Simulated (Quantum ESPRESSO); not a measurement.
## CaH2O2 (Portlandite) under changes of volume

One of the cells (10.957 Å³/atom); the others are scaled copies at fixed shape and fractional positions:

```xyz
5
Lattice="3.5890 0.0000 0.0000 -1.7945 3.1082 0.0000 0.0000 0.0000 4.9110" Properties=species:S:1:pos:R:3 pbc="T T T"
Ca    0.0000    0.0000    0.0000
O     1.7945    1.0361    1.1497
O     0.0000    2.0721    3.7613
H     1.7945    1.0361    2.1044
H     0.0000    2.0721    2.8066
```

| Quantity | Value |
| --- | --- |
| Program | Quantum ESPRESSO 7.5 |
| Functional | LDA |
| Potentials or basis | GBRV 1.5 LDA |
| Cutoff | 612 eV |
| Density cutoff | 4898 eV |
| k mesh | 9 × 9 × 6 |
| Occupations | fermi-dirac, width 0.05 eV |
| Spin | no spin polarisation |

```tsv
volume (Å³/atom)	energy over the lowest point (meV/atom)	pressure (GPa)	gap on the mesh (eV)
10.299	7.88	5.1	4.22
10.518	2.40	2.7	4.14
10.738	0.00	0.6	4.06
10.957	0.41	-1.4	3.98
11.176	?	?	?
11.395	8.52	-4.7	3.83
11.614	15.78	-6.1	3.76
```

Problem. What does the run at 11.176 Å³/atom give?

Solution. Energy over the lowest point 3.33 meV/atom; pressure -3.1 GPa; gap on the mesh 3.90 eV.

Worked out: A Birch-Murnaghan fit of order 3 (a polynomial in V^(-2/3)) to the other rows has its minimum at 10.81 Å³/atom with B0 = V·E''(V) = 97 GPa and B' = 4.0 at fixed shape and positions, which overstates the stiffness. It gives 3.33 meV/atom at 11.176 Å³/atom, against the run's 3.33, and -dE/dV = -3.0 GPa, against -3.1. A straight line through the other rows of the gap, of slope -3.84 eV per unit of ln V (its deformation potential), gives 3.91 eV, against the run's 3.90.

Energies are extrapolated to zero smearing.

Caveats: an odd mesh through Γ misses points on the zone boundary, where band edges often lie.

Cost: 7 timed runs behind this (LDA single point; inputs of 5 atoms) took 20 to 23 s of wall time each (median 21 s), on 2 MPI ranks of Intel Xeon Platinum 8259CL (Skylake/Cascade Lake). Launch command: `OMP_NUM_THREADS=1 mpirun -n 2 pw.x -nk 2 -in pw.in > pw.out`. The hosts were shared with other jobs, which can slow a run.
